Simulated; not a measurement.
**Se: equation of state with r2SCAN**

Se:

```
CELL_PARAMETERS angstrom
4.36620 0.00000 0.00000
-2.18310 3.78124 0.00000
0.00000 0.00000 4.95360
ATOMIC_POSITIONS crystal
Se 0.77460 0.77460 0.00000
Se 0.00000 0.22540 0.66667
Se 0.22540 0.00000 0.33333
```

```
Program             : unnamed code
Task                : equation of state
Functional          : r2SCAN
Potentials or basis : all-electron LAPW, scalar-relativistic
Basis error allowed : 0.002 eV/atom
k mesh              : 7 × 7 × 6
Occupations         : fermi-dirac, width 0.05 eV
Spin                : no spin polarisation
```

```json
{
 "Equilibrium volume": "27.91 Å³/atom",
 "Bulk modulus at fixed shape and positions": "55 GPa",
 "Pressure derivative of the bulk modulus": "4.3"
}
```

Energy against volume, from the lowest point:
| volume (Å³/atom) | energy (meV/atom) |
| --- | --- |
| 25.625 | 37.54 |
| 26.170 | 20.92 |
| 26.716 | 9.47 |
| 27.261 | 2.64 |
| 27.806 | 0.00 |
| 28.351 | 1.10 |
| 28.896 | 5.60 |

All runs of the series together: 4 min on 2 threads of Arm Neoverse V2, with other jobs on the host.

Caveat: the cell was scaled at fixed shape and fractional positions, which overstates the stiffness of a crystal with free parameters, most of all of layers and chains.
